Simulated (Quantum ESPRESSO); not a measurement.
The system is Tl2S.

```xyz
3
Lattice="4.0500 0.0000 0.0000 -2.0250 3.5074 0.0000 0.0000 0.0000 6.0633" Properties=species:S:1:pos:R:3 pbc="T T T"
Tl    2.0250    1.1691    1.6626
Tl    0.0000    2.3383    4.4008
S     0.0000    0.0000    0.0000
```

The cell comes from a database or a generator and needn't be the stable form of this composition.

```yaml
Program: Quantum ESPRESSO 7.5
Task: single point
Functional: PBE
Potentials_or_basis: SSSP 1.3 efficiency PBE
Cutoff: 748 eV
Density_cutoff: 5987 eV
k_mesh: 8 × 8 × 5
Occupations: fermi-dirac, width 0.05 eV
Spin: no spin polarisation
```

On this cell: pressure 3.3 GPa; largest force 0.160 eV/Å; band gap on the k mesh none (metal or under the smearing width).

The same run follows on a disturbed copy (atoms moved at random, drawn with an rms of 0.05 Å):

```
Tl S
1.0
     4.05000    0.00000    0.00000
    -2.02500    3.50740    0.00000
     0.00000    0.00000    6.06333
Tl S
2 1
Direct
  0.67366 0.33851 0.26371
  0.32460 0.66019 0.73228
  0.00736 0.00860 0.99351
```

Problem. What does the disturbed cell give?

Solution. The energy (extrapolated to zero smearing) moves by +12.8 meV/atom; pressure 4.3 GPa; largest force 0.581 eV/Å; band gap on the k mesh none (metal or under the smearing width).

Forces on the atoms (eV/Å):
```
Tl  -0.024  0.001  0.437
Tl   0.067  0.107 -0.567
S   -0.043 -0.109  0.130
```

Stress tensor (GPa, compression positive):
```
 4.28 -0.11 -0.19
-0.11  4.53 -0.24
-0.19 -0.24  4.23
```

Of two timed runs behind this (PBE single point; inputs of 3 atoms), the shorter took 2.1 min of wall time and the longer 6.2 min, on one thread of Arm Neoverse V1. Launch command of the longer: `OMP_NUM_THREADS=1 pw.x -in pw.in > pw.out`. The hosts were shared with other jobs.
